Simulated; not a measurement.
**BaTiO3: what 6 defects on O sites do to their neighbours**

Host: BaTiO3 (cubic perovskite type, Pm-3m), a cell from the COD. Each run holds one defect in a supercell and relaxes the ions at the host's lattice; DFT with the program (plane waves and PAW, scalar-relativistic, PBE). Charged cells have a uniform background.

Task: How do the neighbours respond to each defect?

Result: 

```
  defect  cell charge  atoms in the cell  neighbours in the host (Å)  after relaxing (Å)  change (%)  gap on the mesh (eV)  absolute moment (μB)
 H for O            0                 20                2 Ti at 2.00                2.10        +4.7                  none                   0.4
 N for O            0                 40                2 Ti at 2.00                2.01        +0.2                  none                   1.2
 F for O            0                 40                2 Ti at 2.00                2.12        +6.1                  none                   0.0
 S for O            0                 20                2 Ti at 2.00                2.17        +8.5                   1.2      run without spin
Cl for O           +1                 20                2 Ti at 2.00                2.21       +10.4                   1.6      run without spin
As for O           -1                 40                2 Ti at 2.00                2.19        +9.2                   0.2      run without spin
```

The neighbours move outwards for H for O, F for O, S for O, Cl for O (+1) and As for O (-1). The widest shell is that of Cl for O (+1) (+10.4 %), the tightest that of N for O (+0.2 %). Over the substituted atoms the rank correlation of the mean distance with the covalent radius of the new atom is 0.66; the charge of the cells differs too.

The perfect cells hold 20 to 40 atoms, so the defects feel their images, and rows with different cells compare less closely. No gap above 0.1 eV remains in the cells of H for O, N for O and F for O, so the state there may be spread over the cell or only partly filled; the count of electrons, a small gap of the host in PBE or the small cell can cause that. The calculated pressure of the neutral cells reaches 12 GPa. The atoms started on their sites, so minima off the site may be missed. Runs in which the defect rebuilt its surroundings (a neighbour moved by more than 0.75 Å, or the shell split) are left out, so the table shows the tamer cases. This high-symmetry form of BaTiO3 is unstable when cold, to polar off-centring of Ti, which the symmetry of the start holds back wholly or in part.

Timing: 6 timed runs behind this (inputs of 20 to 40 atoms) took 71 s to 5.8 min of wall time each (median 2.6 min), on 1 to 4 threads of various Arm Neoverse and Intel Xeon processors. Launch command of the longest: `dft run input.yaml --threads 4 --pin off --max-ram 8192MiB --backend cpu --events-out ev --progress --plain --runs-dir out`. The machines were shared, so the times are rough. The program was a development build.
